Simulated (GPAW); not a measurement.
Input of a GPAW 26.7.0 run:

File run.py:

```python
from ase import Atoms
from ase.dft.bandgap import bandgap
from ase.io import write
from ase.units import GPa
from gpaw import GPAW, PW

atoms = Atoms(['Ho', 'Se'],
              cell=[[0.0, 2.84, 2.84],
                    [2.84, 0.0, 2.84],
                    [2.84, 2.84, 0.0]],
              scaled_positions=[[0.0, 0.0, 0.0],
                                [0.5, 0.5, 0.5]],
              pbc=True)
atoms.set_initial_magnetic_moments([5.5, 0.0])

calc = GPAW(mode=PW(800),
            xc='PBE',
            kpts={'size': (8, 8, 8), 'gamma': True},
            occupations={'name': 'fermi-dirac', 'width': 0.05},
            nbands=27,
            convergence={'density': 1e-05, 'energy': 1e-05},
            maxiter=150,
            txt='gpaw.txt')
atoms.calc = calc
energy = atoms.get_potential_energy()
forces = atoms.get_forces()
stress = atoms.get_stress()
calc.write('gs.gpw')
write('result.traj', atoms)
print(f'Energy: {energy:.6f} eV')
print('Forces (eV/A):')
print(forces.round(4))
print('Stress (GPa):', (stress / GPa).round(3))
print('Moments:', calc.get_magnetic_moments().round(3))
print('Fermi level:', round(calc.get_fermi_level(), 4), 'eV')
print(f'Gap: {bandgap(calc)[0]:.4f} eV, direct: {bandgap(calc, direct=True)[0]:.4f} eV')
```

Potentials or basis: GPAW PAW data sets (gpaw-data 1.2.1), pw.

Run with:

```sh
$ OMP_NUM_THREADS=1 python run.py
```

Q: Estimate the pressure.

A: 6.1 GPa.

Q: What does it give for the site moments?

A: Ho +3.37; Se +0.00 μB.

Q: Estimate the band gap on the k mesh.

A: None (metal or under the smearing width).

Q: Predict the net moment.

A: 3.30 μB per cell.

Caveat: one-centre terms of the f shell are cut off; the magnetic or orbital state may not be the lowest; spin-orbit coupling is left out, which moves the levels of the heavy elements; without U or exact exchange the f levels are misplaced, which can close gaps and shift moments and volumes. The state reached can hang on the start; a lower one may exist.

Run time: the PBE single point behind this (2 atoms in its input) needed 2.5 min of wall time on one thread of Arm Neoverse V2. The host was shared, so the time is rough.
